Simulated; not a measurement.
LaTe:

```
La Te
1.0
     0.00000    3.21800    3.21800
     3.21800    0.00000    3.21800
     3.21800    3.21800    0.00000
La Te
1 1
Direct
  0.00000 0.00000 0.00000
  0.50000 0.50000 0.50000
```

```yaml
Program: an electronic-structure code
Task: relaxation of cell and atoms
Functional: revPBE
Dispersion: D3(BJ)
Potentials_or_basis: built-in PAW
Cutoff: "420 eV (not typed: the program's choice for these potentials)"
k_mesh: 7 × 7 × 7
Occupations: fermi-dirac, width 0.05 eV
Spin: no spin polarisation
```

At the start: volume 33.32 Å³/atom.

Task: How do energy, volume and symmetry change on relaxing?

Result: It ends after 5 steps and the volume is 32.38 Å³/atom (-2.8 %); space group Fm-3m (No. 225, to 0.05 Å).

The path:
```csv
step,energy change (eV),largest force (eV/Å),volume (Å³)
1,0.0000,0.0000,66.65
2,-0.0048,0.0000,63.42
3,-0.0102,0.0000,64.83
4,-0.0102,0.0000,64.76
5,-0.0100,0.0000,64.76
```

Final structure:
```
La Te
1.0
     0.00000    3.18729    3.18729
     3.18729    0.00000    3.18729
     3.18729    3.18729    0.00000
La Te
1 1
Direct
  0.00000 0.00000 0.00000
  0.50000 0.50000 0.50000
```

Caveat: the plane-wave basis is chosen anew once the cell has moved, so the energies of steps on either side of that aren't comparable; pairwise dispersion overbinds metals, which lowers pressure and volume; the PAW data sets come from PBE, with cores solved anew for the run's functional, which leaves a small shift of forces and pressure.

The revPBE+D3(BJ) cell relaxation behind this (2 atoms in its input) took 2.5 s on 2 threads of Intel Xeon 6975P-C (Granite Rapids), with a peak memory of 0.44 GiB. Command: `dft run input.yaml --threads 2 --pin off --max-ram 5632MiB --backend cpu --events-out ev --progress --plain --runs-dir out`. The host was shared, and the program was a development build.
